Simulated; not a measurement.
Crystal: MgAu.

```
CELL_PARAMETERS angstrom
3.25900 0.00000 0.00000
0.00000 3.25900 0.00000
0.00000 0.00000 3.25900
ATOMIC_POSITIONS crystal
Au 0.00000 0.00000 0.00000
Mg 0.50000 0.50000 0.50000
```

* Program: an electronic-structure code
* Task: single point
* Functional: PBEsol
* Potentials or basis: built-in PAW
* Cutoff: 420 eV (not typed: the program's choice for these potentials)
* k mesh: 8 × 8 × 8
* Occupations: fermi-dirac, width 0.05 eV
* Spin: no spin polarisation

On this cell: pressure 0.3 GPa; largest force zero by symmetry; band gap on the k mesh none (metal or under the smearing width).

The same run follows on a disturbed copy (atoms moved at random, drawn with an rms of 0.05 Å):

```xyz
2
Lattice="3.2590 0.0000 0.0000 0.0000 3.2590 0.0000 0.0000 0.0000 3.2590" Properties=species:S:1:pos:R:3 pbc="T T T"
Au    0.0715    0.0722   -0.0322
Mg    1.6048    1.6804    1.6300
```

Task: What changes?

Result: The energy (extrapolated to zero smearing) moves by +9.0 meV/atom; pressure 0.6 GPa; largest force 0.347 eV/Å; band gap on the k mesh none (metal or under the smearing width).

Forces on the atoms (eV/Å):
```
Au  -0.320 -0.073  0.112
Mg   0.320  0.073 -0.112
```

Stress tensor (GPa, compression positive):
```
 0.43  0.13 -0.20
 0.13  0.68 -0.05
-0.20 -0.05  0.66
```

Caveats: the PAW data sets come from PBE, with cores solved anew for the run's functional, which leaves a small shift of forces and pressure.

Of two timed runs behind this (PBEsol single point; inputs of 2 atoms), the shorter took 1.5 s of wall time and the longer 6.8 s, on 2 threads of Arm Neoverse V1. Launch command: `dft run input.yaml --threads 2 --pin off --max-ram 5632MiB --backend cpu --events-out ev --progress --plain --runs-dir out`. The hosts were shared, and the program was a development build.
